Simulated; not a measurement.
B2W:

```
CELL_PARAMETERS angstrom
3.02000 0.00000 0.00000
-1.51000 2.61540 0.00000
0.00000 0.00000 3.05000
ATOMIC_POSITIONS crystal
W 0.00000 0.00000 0.00000
B 0.66667 0.33333 0.50000
B 0.33333 0.66667 0.50000
```

```yaml
Program: an electronic-structure code
Task: single point
Functional: PBEsol
Potentials_or_basis: all-electron LAPW, scalar-relativistic
Cutoff: 314 eV (chosen from the basis error)
Basis_error_allowed: 0.001 eV/atom
k_mesh: 10 × 10 × 9
Occupations: fermi-dirac, width 0.05 eV
Spin: no spin polarisation
```

On this cell: pressure 29.6 GPa; largest force under 0.003 eV/Å; band gap on the k mesh none (metal or under the smearing width).

The same run follows on a disturbed copy (atoms moved at random, drawn with an rms of 0.05 Å):

```
W B
1.0
     3.02000    0.00000    0.00000
    -1.51000    2.61540    0.00000
     0.00000    0.00000    3.05000
W B
1 2
Direct
  0.00077 0.00275 0.99415
  0.65802 0.32904 0.50565
  0.33901 0.68483 0.49488
```

Task: What does the disturbed cell give?

Result: The energy (extrapolated to zero smearing) moves by +12.8 meV/atom; pressure 30.2 GPa; largest force 1.050 eV/Å; band gap on the k mesh none (metal or under the smearing width).

Forces in eV/Å, atoms in the order of the input:
```
W   -0.097  0.038  0.372
B    0.174  0.950 -0.411
B   -0.077 -0.989  0.039
```

Stress tensor (GPa, compression positive):
```
25.38  0.07 -0.17
 0.07 25.39 -0.12
-0.17 -0.12 39.79
```

Caveats: the pressure on the cell as given is tens of GPa (some runs).

Of two timed runs behind this (PBEsol single point; inputs of 3 atoms), the shorter took 21 s of wall time and the longer 2 min, on 2 threads of Arm Neoverse V1. Launch command: `dft run input.yaml --threads 2 --pin off --max-ram 8192MiB --backend cpu --events-out ev --progress --plain --runs-dir out`. The hosts were shared, and the program was a development build.
